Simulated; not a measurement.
**Polymorphs of LaSi**

Level of theory: DFT, r²SCAN, scalar-relativistic, spin polarisation where moments were expected; plane waves to 500 eV with PAW datasets, Gaussian smearing of 0.05 eV.

3 relaxed cells of LaSi are compared, each from another structure type and at zero pressure. Energies are at 0 K and, with meshes that differ between cells, good to about 5 meV/atom.

Problem. Which of these relaxed cells lies lowest?
A. Space group Pm-3m. Conventional cell: a = 3.731 Å, b = 3.731 Å, c = 3.731 Å, α = 90.00°, β = 90.00°, γ = 90.00°. La (atom 1) is surrounded by 8 Si at 3.23 Å. Si (atom 2) has 8 La at 3.23 Å as nearest neighbours.
B. Space group Pnma. Conventional cell: a = 8.494 Å, b = 4.010 Å, c = 6.074 Å, α = 90.00°, β = 90.00°, γ = 90.00°. Around La (atom 1) lie 7 Si at 3.16 to 3.31 Å. Around Si (atom 5) lie 2 Si at 2.51 Å.
C. Space group Cmcm. Conventional cell: a = 4.612 Å, b = 13.485 Å, c = 6.640 Å, α = 90.00°, β = 90.00°, γ = 90.00°. La (atom 1) has 6 Si at 3.18 to 3.24 Å as nearest neighbours. La (atom 3) has 8 Si at 3.15 to 3.24 Å and 2 La at 3.59 Å as nearest neighbours. Si (atom 5) has 2 Si at 2.47 to 2.60 Å as nearest neighbours.

Solution. C. It is the database cell (Cmcm) start (final group Cmcm); the next lies 12 meV/atom higher.

```csv
start,final group,ΔE (meV/atom),V (Å³/atom),gap (eV),B0 (GPa),unlike neighbours of La,their mean distance (Å)
database cell (Cmcm),Cmcm,0,25.81,metal,65,6,3.20
FeB-type,Pnma,12,25.86,metal,71,7,3.22
CsCl-type,Pm-3m,351,25.97,metal,62,8,3.23
```

Unlike neighbours are counted within 20 % of the shortest unlike distance from the first La site.

The lowest is the database cell (Cmcm) start (final group Cmcm), 12 meV/atom under the FeB-type start (final group Pnma); for scale, kT at 300 K is 26 meV. The structure tables list FeB-type as the type reported for LaSi; it lies 12 meV/atom up at this level, so the calculated order differs from the report.

Most of these cells are trial structures from prototypes, so the list needn't hold the true ground state. Spin–orbit coupling is left out, which matters for the heaviest elements here. All functionals run on datasets generated with PBE. In LaSi the metal gives fewer electrons than the anions want; such holes in the anion p band tend to pair the anions or to polarise, which a symmetric cell run without spin polarisation may not show, so these metals and their energies are less sure.

All runs used the PAW datasets of the set soft_2.

Wall-clock times, where recorded: r2SCAN single point (8 runs, 2 to 8 atoms), 2.7 to 34 s each on 2 to 4 threads; r2SCAN fixed-volume relaxation (10 runs, 8 atoms), 15 to 27 s each on 4 threads. They ran on AMD EPYC 9R45 (Zen 5) or Arm Neoverse V2. Launch command of the longest: `dft run input.yaml --threads 4 --pin off --max-ram 8192MiB --backend cpu --events-out ev --progress --plain --runs-dir out`. This isn't a like-for-like benchmark. The hosts were shared, and the program was a development build.
